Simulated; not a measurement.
# TiSeS: the cost of one run

Program: an electronic-structure code. Level of theory: DFT PBEsol, scalar-relativistic, plane waves, PAW. These are calculated values, not measurements.

## 1. The structure to begin with

It takes space group P3m1 (No. 156, trigonal). Conventional cell: a = 3.407 Å, b = 3.407 Å, c = 5.877 Å, α = 90.00°, β = 90.00°, γ = 120.00°. Ti (site symmetry 3m) has 3 S at 2.39 Å and 3 Se at 2.55 Å as nearest neighbours. Around Se (site symmetry 3m) lie 3 Ti at 2.55 Å. Around S (site symmetry 3m) lie 3 Ti at 2.39 Å.

Coordinates:

```
Ti Se S
1.0
     3.40718    0.00000    0.00000
    -1.70359    2.95070    0.00000
     0.00000    0.00000    5.87679
Ti Se S
1 1 1
Direct
  0.33333 0.66667 0.98492
  0.66667 0.33333 0.26064
  0.00000 0.00000 0.75444
```

It goes back to an entry of the Materials Project, which need not be the stable form.

It is the result of an earlier relaxation at this level (volume 19.69 Å³/atom; gap on the mesh: none (metal)).

The unstrained cell comes from an earlier run at this level (3 atoms, E(σ→0) -8786.7620 eV, gap none (metal)).

## 2. The cell strained by -2.0 %

input.yaml

```yaml
crystal:
  lattice:
    - [3.4071765775, 0.0, 0.0]
    - [-1.7035882888, 2.9507014713, 0.0]
    - [0.0, 0.0, 5.7592585684]
  atoms:
    - { symbol: Ti, position: [0.3333333333, 0.6666666667, 0.9849207116] }
    - { symbol: Se, position: [0.6666666667, 0.3333333333, 0.2606429296] }
    - { symbol: S, position: [0.0, 0.0, 0.7544373488] }
basis:
  ecutwfc: 420
kpoints:
  mp_grid: { grid: [15, 15, 8] }
hamiltonian:
  xc: pbesol
scf:
  occupations: { method: gaussian, width: 0.1 }
output:
  forces: true
  stress: true
  eigenvalues: true
relax:
  adjacent_minimum: "off"
  f_tol: 0.008
  max_steps: 40
```

Command:

```console
$ dft run input.yaml --threads 1 --pin off --max-ram 1331MiB --backend cpu --events-out ev --progress --plain --runs-dir out
```

**Question.** How long does this run take on 1 thread of an x86-64 CPU, shared host, and how much memory does it need?

About 64 s, with a peak of 0.62 GiB.
